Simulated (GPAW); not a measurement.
**SrO: relaxation of cell and atoms with revPBE**

Crystal: SrO.

```
CELL_PARAMETERS angstrom
0.00000 2.56630 2.56630
2.56630 0.00000 2.56630
2.56630 2.56630 0.00000
ATOMIC_POSITIONS crystal
Sr 0.50000 0.50000 0.50000
O 0.00000 0.00000 0.00000
```

| Item | Value |
| --- | --- |
| Program | GPAW 26.7.0 |
| Task | relaxation of cell and atoms |
| Functional | revPBE |
| Potentials or basis | the program's PAW data sets (release 1.2.1) made for this functional |
| Cutoff | 800 eV |
| Basis | pw |
| k mesh | 9 × 9 × 9 |
| Occupations | fermi-dirac, width 0.05 eV |
| Spin | no spin polarisation |
| Target pressure | 20 GPa |
| Maxiter | 150 |
| Optimizer | BFGS |
| Fmax | 0.02 eV/Å |
| Max steps | 100 |
| Target pressure | 20 GPa |
| Convergence | density=1e-05 forces=0.0001 |

```json
{
  "Relaxed volume": "15.20 Å³/atom",
  "Relaxed cell": "a = 3.503 Å, b = 3.503 Å, c = 3.503 Å, α = 60.00°, β = 60.00°, γ = 60.00°",
  "Space group after relaxing (to 0.05 Å)": "Fm-3m (No. 225)",
  "Energy change on relaxing (the enthalpy is what falls)": "+132.4 meV/atom",
  "Ionic steps": "4",
  "Pressure after relaxing": "19.9 GPa",
  "Band gap on the k mesh": "3.43 eV, direct"
}
```

Step by step:
```tsv
step	energy change (eV)	largest force (eV/Å)	pressure (GPa)	volume (Å³)
1	0.0000	0.0000	6.09	33.80
2	0.0514	0.0000	9.59	32.76
3	0.2979	0.0000	21.28	30.14
4	0.2648	0.0000	19.91	30.40
```

Final structure:
```
Sr O
1.0
     0.00000    2.47712    2.47712
     2.47712    0.00000    2.47712
     2.47712    2.47712    0.00000
Sr O
1 1
Direct
  0.50000 0.50000 0.50000
  0.00000 0.00000 0.00000
```

Levels at points of the mesh, in eV from the valence-band top:
```tsv
k point	band 5	band 6	band 7	band 8	band 9	band 10	band 11	band 12
(0.00, 0.00, 0.00)	-13.49	-0.01	-0.01	-0.01	5.01	6.57	6.57	6.57
```

Run time: 53 s on 1 thread of Arm Neoverse V2 (shared host), peak memory 0.24 GiB.

Caveat: the real-space grid changes only in steps as the cell moves; an odd mesh through Γ misses points on the zone boundary, where band edges often lie. As with any semilocal functional, this revPBE gap is likely too small.
